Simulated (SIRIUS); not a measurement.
# TiRh (P4/mmm) in SIRIUS: settings compared, part 2 of 2

SIRIUS 7.10.0. The steps go on from the part before.

**3. Single point, PBE+U**

sirius.json reads:

```json
{
  "control": {
    "processing_unit": "cpu",
    "verbosity": 2,
    "num_bands_to_print": 23,
    "print_forces": true,
    "print_stress": true
  },
  "parameters": {
    "electronic_structure_method": "pseudopotential",
    "xc_functionals": ["XC_GGA_X_PBE", "XC_GGA_C_PBE"],
    "gk_cutoff": 9.4,
    "pw_cutoff": 18.8,
    "ngridk": [8, 8, 7],
    "shiftk": [0, 0, 0],
    "smearing": "fermi_dirac",
    "smearing_width": 0.0018374661,
    "num_bands": 23,
    "num_mag_dims": 0,
    "num_dft_iter": 100,
    "energy_tol": 1e-08,
    "density_tol": 1e-06,
    "hubbard_correction": true
  },
  "iterative_solver": {
    "type": "davidson",
    "min_tolerance": 1e-09,
    "tolerance_scale": [0.1, 0.25]
  },
  "mixer": {
    "type": "anderson",
    "beta": 0.7,
    "max_history": 8
  },
  "settings": {
    "tol_ne": 1e-10,
    "pseudo_grid_cutoff": 6.5
  },
  "unit_cell": {
    "lattice_vectors": [
      [5.646501660382, 0.0, 0.0],
      [0.0, 5.646501660382, 0.0],
      [0.0, 0.0, 6.330582517496]
    ],
    "atom_coordinate_units": "lattice",
    "atom_types": ["Rh", "Ti"],
    "atom_files": {
      "Ti": "Ti.json",
      "Rh": "Rh.json"
    },
    "atoms": {
      "Rh": [
        [0.0, 0.0, 0.0]
      ],
      "Ti": [
        [0.5, 0.5, 0.5]
      ]
    }
  },
  "hubbard": {
    "simplified": true,
    "hubbard_subspace_method": "full_orthogonalization",
    "local": [
      {
        "atom_type": "Rh",
        "n": 4,
        "l": 2,
        "U": 0.07349864,
        "J": 0.0,
        "total_initial_occupancy": 7
      },
      {
        "atom_type": "Ti",
        "n": 3,
        "l": 2,
        "U": 0.07349864,
        "J": 0.0,
        "total_initial_occupancy": 2
      }
    ]
  }
}
```

Potentials or basis: PseudoDojo 0.4.1 PBE standard (scalar relativistic).

The run is started by

```sh
$ upf_to_json Ti.upf
$ upf_to_json Rh.upf
$ # the labels of the atomic orbitals (3D, 4S, ...) are then added to the .json files where the converter dropped them
$ OMP_NUM_THREADS=1 sirius.scf --input=sirius.json --output=out.json --task=0
```

The program printed:

```text
[info] SIRIUS version : 7.10.0
[info] number of MPI ranks           : 1
[info] MPI grid                      : 1 1
[info] maximum number of OMP threads : 1
[fft] FFT context for density and potential
[fft] =====================================
[fft]   comm size                             : 1
[fft]   plane wave cutoff                     : 18.8
[fft]   grid size                             : 36 36 40   total : 51840
[fft]   grid limits                           : -17 18   -17 18   -19 20
[fft]   number of G-vectors within the cutoff : 11341
[fft]   local number of G-vectors             : 11341
[fft]   number of G-shells                    : 1701
[fft] FFT context for coarse grid
[fft] =====================================
[fft]   comm size                             : 1
[fft]   plane wave cutoff                     : 18.8
[fft]   grid size                             : 36 36 40   total : 51840
[fft]   grid limits                           : -17 18   -17 18   -19 20
[fft]   number of G-vectors within the cutoff : 11341
[fft]   local number of G-vectors             : 11341
[fft]   number of G-shells                    : 1701
[unit cell] lattice vectors
[unit cell]   a1 :       5.6465016604      0.0000000000      0.0000000000
[unit cell]   a2 :       0.0000000000      5.6465016604      0.0000000000
[unit cell]   a3 :       0.0000000000      0.0000000000      6.3305825175
[unit cell] reciprocal lattice vectors
[unit cell]   b1 :       1.1127571876      0.0000000000      0.0000000000
[unit cell]   b2 :       0.0000000000      1.1127571876      0.0000000000
[unit cell]   b3 :       0.0000000000      0.0000000000      0.9925129780
[unit cell] unit cell volume :       201.83784213 [a.u.^3]
[unit cell] 1/sqrt(omega)    :         0.07038801
[unit cell] MT volume        :         0.00000000 ( 0.00%)
[unit cell] IT volume        :       201.83784213 (100.00%)
[unit cell] number of atom types : 2
[unit cell] type id : 0 symbol : Rh mt_radius :  15.670000 num_atoms : 1
[unit cell] type id : 1 symbol : Ti mt_radius :  15.850000 num_atoms : 1
[unit cell] total number of atoms : 2
[unit cell] number of symmetry classes : 2
[unit cell] number of PAW atoms : 0
[unit cell] atom id  type id  class id             position                      vector_field
[unit cell] ------------------------------------------------------------------------------------------
[unit cell]      0        0        0      0.00000   0.00000   0.00000      0.00000   0.00000   0.00000
[unit cell]      1        1        1      0.50000   0.50000   0.50000      0.00000   0.00000   0.00000
[unit cell] atom id         position (Cartesian, a.u.)
[... 562 lines left out ...]
[find] Hubbard one-el contribution    :      -0.17019735 (Ha),      -0.34039471 (Ry)
[find] Total energy                   :    -176.57626848 (Ha),    -353.15253696 (Ry)
[find] Free energy (E-TS)             :    -176.57705575 (Ha),    -353.15411151 (Ry)
[find] band gap (eV)                  :       0.00000000
[find] Efermi                         :       0.68591756
[ground_state] === stress tensor components [kbar] ===
[ground_state] === stress_kin ===
[ground_state] -60334.997426    0.000000    0.000000
[ground_state]     0.000000-60334.997426    0.000000
[ground_state]     0.000000    0.000000-60493.700817
[ground_state] === stress_har ===
[ground_state] -16205.245366    0.000000    0.000000
[ground_state]     0.000000-16205.245366   -0.000000
[ground_state]     0.000000   -0.000000-15136.273492
[ground_state] === stress_ewald ===
[ground_state] 63960.193965    0.000000    0.000000
[ground_state]     0.00000063960.193965    0.000000
[ground_state]     0.000000    0.00000065317.048560
[ground_state] === stress_vloc ===
[ground_state] 18406.459180    0.000000   -0.000000
[ground_state]     0.00000018406.459180   -0.000000
[ground_state]    -0.000000   -0.00000016058.492861
[ground_state] === stress_xc ===
[ground_state] -2814.270404    0.000000   -0.000000
[ground_state]     0.000000-2814.270404   -0.000000
[ground_state]    -0.000000   -0.000000-2816.413212
[ground_state] === stress_core ===
[ground_state] 13697.374100    0.000000   -0.000000
[ground_state]     0.00000013697.374100    0.000000
[ground_state]    -0.000000    0.00000013691.166445
[ground_state] === stress_nonloc ===
[ground_state] -16744.809862    0.000000    0.000000
[ground_state]     0.000000-16744.809862    0.000000
[ground_state]     0.000000    0.000000-16679.633225
[ground_state] === stress_us_nl ===
[ground_state] -16744.809862    0.000000    0.000000
[ground_state]     0.000000-16744.809862    0.000000
[ground_state]     0.000000    0.000000-16679.633225
[ground_state] === stress_hubbard ===
[ground_state]     9.828873   -0.000000   -0.000000
[ground_state]    -0.000000    9.828873    0.000000
[ground_state]    -0.000000    0.000000   11.455924
[ground_state] === stress_total ===
[ground_state]   -25.466939   -0.000000    0.000000
[ground_state]    -0.000000  -25.466939    0.000000
[ground_state]     0.000000    0.000000  -47.856957
[ground_state] ==== total Forces in Ha/bohr =====
[ground_state] atom:    0, force:       0.0000000      0.0000000      0.0000000
[ground_state] atom:    1, force:       0.0000000      0.0000000      0.0000000
[ground_state] ==== ultrasoft contribution from Qij =====
[ground_state] atom:    0, force:       0.0000000      0.0000000      0.0000000
[ground_state] atom:    1, force:       0.0000000      0.0000000      0.0000000
[ground_state] ==== non-local contribution from Beta-projector =====
[ground_state] atom:    0, force:       0.0000000      0.0000000      0.0000000
[ground_state] atom:    1, force:       0.0000000      0.0000000      0.0000000
[ground_state] ==== contribution from local potential =====
[ground_state] atom:    0, force:       0.0000000      0.0000000      0.0000000
[ground_state] atom:    1, force:       0.0000000      0.0000000      0.0000000
[ground_state] ==== contribution from core density =====
[ground_state] atom:    0, force:       0.0000000      0.0000000      0.0000000
[ground_state] atom:    1, force:       0.0000000      0.0000000      0.0000000
[ground_state] ==== Ewald forces from ions =====
[ground_state] atom:    0, force:       0.0000000      0.0000000      0.0000000
[ground_state] atom:    1, force:       0.0000000      0.0000000      0.0000000
[ground_state] ==== contribution from Hubbard correction =====
[ground_state] atom:    0, force:       0.0000000      0.0000000      0.0000000
[ground_state] atom:    1, force:       0.0000000      0.0000000      0.0000000
[~DFT_ground_state] local op. applied: 49089
[~DFT_ground_state] evp. work count: 7916.47
[~DFT_ground_state] number of iterative solver steps: 2777
```

What came out:

| Quantity | Value |
| --- | --- |
| Free energy | -4804.9065 eV |
| Pressure | 3.3 GPa |
| Band gap on the k mesh | none (metal or under the smearing width) |

Eigenvalues of the final occupation matrices:
| site | spin | trace | eigenvalues |
| --- | --- | --- | --- |
| site 1 | 1 | 4.22 | 0.78 0.82 0.87 0.87 0.89 |
| site 2 | 1 | 1.35 | 0.20 0.25 0.27 0.31 0.31 |

Caveat: U without spin polarisation on a metal has little footing; the U is typed as a test and isn't derived for this compound.

**4. Single point, PBE+U**

Edit sirius.json of step 3 so:

```diff
@@ -67,3 +67,3 @@
         "l": 2,
-        "U": 0.07349864,
+        "U": 0.14699729,
         "J": 0.0,
@@ -75,3 +75,3 @@
         "l": 2,
-        "U": 0.07349864,
+        "U": 0.14699729,
         "J": 0.0,
```

Potentials or basis: PseudoDojo 0.4.1 PBE standard (scalar relativistic).

The run is started by

```sh
$ upf_to_json Ti.upf
$ upf_to_json Rh.upf
$ # the labels of the atomic orbitals (3D, 4S, ...) are then added to the .json files where the converter dropped them
$ OMP_NUM_THREADS=1 sirius.scf --input=sirius.json --output=out.json --task=0
```

The program printed:

```text
[info] SIRIUS version : 7.10.0
[info] number of MPI ranks           : 1
[info] MPI grid                      : 1 1
[info] maximum number of OMP threads : 1
[fft] FFT context for density and potential
[fft] =====================================
[fft]   comm size                             : 1
[fft]   plane wave cutoff                     : 18.8
[fft]   grid size                             : 36 36 40   total : 51840
[fft]   grid limits                           : -17 18   -17 18   -19 20
[fft]   number of G-vectors within the cutoff : 11341
[fft]   local number of G-vectors             : 11341
[fft]   number of G-shells                    : 1701
[fft] FFT context for coarse grid
[fft] =====================================
[fft]   comm size                             : 1
[fft]   plane wave cutoff                     : 18.8
[fft]   grid size                             : 36 36 40   total : 51840
[fft]   grid limits                           : -17 18   -17 18   -19 20
[fft]   number of G-vectors within the cutoff : 11341
[fft]   local number of G-vectors             : 11341
[fft]   number of G-shells                    : 1701
[unit cell] lattice vectors
[unit cell]   a1 :       5.6465016604      0.0000000000      0.0000000000
[unit cell]   a2 :       0.0000000000      5.6465016604      0.0000000000
[unit cell]   a3 :       0.0000000000      0.0000000000      6.3305825175
[unit cell] reciprocal lattice vectors
[unit cell]   b1 :       1.1127571876      0.0000000000      0.0000000000
[unit cell]   b2 :       0.0000000000      1.1127571876      0.0000000000
[unit cell]   b3 :       0.0000000000      0.0000000000      0.9925129780
[unit cell] unit cell volume :       201.83784213 [a.u.^3]
[unit cell] 1/sqrt(omega)    :         0.07038801
[unit cell] MT volume        :         0.00000000 ( 0.00%)
[unit cell] IT volume        :       201.83784213 (100.00%)
[unit cell] number of atom types : 2
[unit cell] type id : 0 symbol : Rh mt_radius :  15.670000 num_atoms : 1
[unit cell] type id : 1 symbol : Ti mt_radius :  15.850000 num_atoms : 1
[unit cell] total number of atoms : 2
[unit cell] number of symmetry classes : 2
[unit cell] number of PAW atoms : 0
[unit cell] atom id  type id  class id             position                      vector_field
[unit cell] ------------------------------------------------------------------------------------------
[unit cell]      0        0        0      0.00000   0.00000   0.00000      0.00000   0.00000   0.00000
[unit cell]      1        1        1      0.50000   0.50000   0.50000      0.00000   0.00000   0.00000
[unit cell] atom id         position (Cartesian, a.u.)
[... 562 lines left out ...]
[find] Hubbard one-el contribution    :      -0.37090497 (Ha),      -0.74180994 (Ry)
[find] Total energy                   :    -176.46048398 (Ha),    -352.92096795 (Ry)
[find] Free energy (E-TS)             :    -176.46116204 (Ha),    -352.92232408 (Ry)
[find] band gap (eV)                  :       0.00000000
[find] Efermi                         :       0.68663881
[ground_state] === stress tensor components [kbar] ===
[ground_state] === stress_kin ===
[ground_state] -60326.265165    0.000000   -0.000000
[ground_state]     0.000000-60326.265165    0.000000
[ground_state]    -0.000000    0.000000-60563.835347
[ground_state] === stress_har ===
[ground_state] -16290.268052    0.000000    0.000000
[ground_state]     0.000000-16290.268052   -0.000000
[ground_state]     0.000000   -0.000000-15178.372320
[ground_state] === stress_ewald ===
[ground_state] 63960.193965    0.000000    0.000000
[ground_state]     0.00000063960.193965    0.000000
[ground_state]     0.000000    0.00000065317.048560
[ground_state] === stress_vloc ===
[ground_state] 18490.332157    0.000000   -0.000000
[ground_state]     0.00000018490.332157    0.000000
[ground_state]    -0.000000    0.00000016131.625497
[ground_state] === stress_xc ===
[ground_state] -2807.532031    0.000000   -0.000000
[ground_state]     0.000000-2807.532031    0.000000
[ground_state]    -0.000000    0.000000-2809.859997
[ground_state] === stress_core ===
[ground_state] 13697.530698    0.000000   -0.000000
[ground_state]     0.00000013697.530698    0.000000
[ground_state]    -0.000000    0.00000013691.782210
[ground_state] === stress_nonloc ===
[ground_state] -16813.987869    0.000000   -0.000000
[ground_state]     0.000000-16813.987869   -0.000000
[ground_state]    -0.000000   -0.000000-16703.274858
[ground_state] === stress_us_nl ===
[ground_state] -16813.987869    0.000000   -0.000000
[ground_state]     0.000000-16813.987869   -0.000000
[ground_state]    -0.000000   -0.000000-16703.274858
[ground_state] === stress_hubbard ===
[ground_state]    22.921903   -0.000000   -0.000000
[ground_state]    -0.000000   22.921903    0.000000
[ground_state]    -0.000000    0.000000   29.760569
[ground_state] === stress_total ===
[ground_state]   -67.074392   -0.000000   -0.000000
[ground_state]    -0.000000  -67.074392    0.000000
[ground_state]    -0.000000    0.000000  -85.125687
[ground_state] ==== total Forces in Ha/bohr =====
[ground_state] atom:    0, force:       0.0000000      0.0000000      0.0000000
[ground_state] atom:    1, force:       0.0000000      0.0000000      0.0000000
[ground_state] ==== ultrasoft contribution from Qij =====
[ground_state] atom:    0, force:       0.0000000      0.0000000      0.0000000
[ground_state] atom:    1, force:       0.0000000      0.0000000      0.0000000
[ground_state] ==== non-local contribution from Beta-projector =====
[ground_state] atom:    0, force:       0.0000000      0.0000000      0.0000000
[ground_state] atom:    1, force:       0.0000000      0.0000000      0.0000000
[ground_state] ==== contribution from local potential =====
[ground_state] atom:    0, force:       0.0000000      0.0000000      0.0000000
[ground_state] atom:    1, force:       0.0000000      0.0000000      0.0000000
[ground_state] ==== contribution from core density =====
[ground_state] atom:    0, force:       0.0000000      0.0000000      0.0000000
[ground_state] atom:    1, force:       0.0000000      0.0000000      0.0000000
[ground_state] ==== Ewald forces from ions =====
[ground_state] atom:    0, force:       0.0000000      0.0000000      0.0000000
[ground_state] atom:    1, force:       0.0000000      0.0000000      0.0000000
[ground_state] ==== contribution from Hubbard correction =====
[ground_state] atom:    0, force:       0.0000000      0.0000000      0.0000000
[ground_state] atom:    1, force:       0.0000000      0.0000000      0.0000000
[~DFT_ground_state] local op. applied: 52051
[~DFT_ground_state] evp. work count: 8815.43
[~DFT_ground_state] number of iterative solver steps: 2863
```

What came out:

* Free energy: -4801.7528 eV
* Pressure: 7.3 GPa
* Band gap on the k mesh: none (metal or under the smearing width)

Stress tensor (GPa, compression positive):
```
6.71 0.00 0.00
0.00 6.71 0.00
0.00 0.00 8.51
```

Eigenvalues of the final occupation matrices:
| site | spin | trace | eigenvalues |
| --- | --- | --- | --- |
| site 1 | 1 | 4.29 | 0.81 0.84 0.87 0.87 0.89 |
| site 2 | 1 | 1.27 | 0.13 0.20 0.26 0.34 0.34 |

Caveat: U without spin polarisation on a metal has little footing; the U is typed as a test and isn't derived for this compound.

**5. Overview**

```tsv
level	U	form of the Hubbard term	hubbard projectors	start of the occupations	gap on the mesh (eV)	pressure (GPa)
PBE	-	-	-	-	none	0.5
PBE+U	Rh d U = 2 eV, Ti d U = 2 eV	simplified (Dudarev)	orthogonalised atomic orbitals	the program's own	none	3.3
PBE+U	Rh d U = 4 eV, Ti d U = 4 eV	simplified (Dudarev)	orthogonalised atomic orbitals	the program's own	none	7.3
```

Alike in all rows: task single point; potentials or basis PseudoDojo 0.4.1 PBE standard (scalar relativistic); no spin polarisation; cell as given; k mesh 8 × 8 × 7; cutoff (eV) 1202; smearing fermi-dirac 0.05 eV.

Every run on the cell as given and a fine mesh finds a metal. The pressure there spans 0.5 GPa (PBE) to 7.3 GPa (PBE+U); a positive pressure means that this level wants a larger cell, a negative one a smaller.

Caveats: U without spin polarisation on a metal has little footing (some runs); the U is typed as a test and isn't derived for this compound (some runs).

Absolute energies hang on the potentials; compare differences alone.
